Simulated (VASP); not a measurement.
Here is a VASP 6.6.1 calculation.

The input INCAR:

```
PREC     = Accurate       # precision mode
ENCUT    = 520            # plane-wave cutoff, eV
EDIFF    = 1E-6           # SCF threshold, eV
ISMEAR   = 0              # smearing method
SIGMA    = 0.1            # smearing width, eV
LREAL    = F              # projectors in reciprocal space
LASPH    = T              # aspherical terms in the spheres
NELM     = 100            # most SCF steps
ALGO     = Normal         # electronic algorithm
ISIF     = 2              # what is computed and relaxed
LWAVE    = F              # write WAVECAR
LCHARG   = F              # write CHGCAR
GGA      = PE             # functional
NBANDS   = 18             # bands
```

File KPOINTS:

```
Automatic mesh
0
Gamma
  14 14 14
```

The input POSCAR:

```
PIr2
1.0
    0.0000000000      2.7929583855      2.7929583855
    2.7929583855      0.0000000000      2.7929583855
    2.7929583855      2.7929583855      0.0000000000
P Ir
1 2
Direct
    0.0000000000      0.0000000000      0.0000000000
    0.2500000000      0.2500000000      0.2500000000
    0.7500000000      0.7500000000      0.7500000000
```

Potentials or basis: VASP PAW PBE potentials, release 64 (P, Ir).

Launch:

```console
$ cat potpaw_PBE.64/P/POTCAR potpaw_PBE.64/Ir/POTCAR > POTCAR
$ mpirun -np 1 vasp_std > vasp.out
```

Problem. Predict the band gap on the k mesh.

Solution. None (metal or under the smearing width).

Problem. Predict the pressure.

Solution. 0.6 GPa.

The run has no spin-orbit coupling, so splittings on Ir are missing.

Timing: the PBE single point behind this (3 atoms in its input) took 67 s on one MPI rank of Intel Xeon Platinum 8375C (Ice Lake). The host was shared with other jobs.
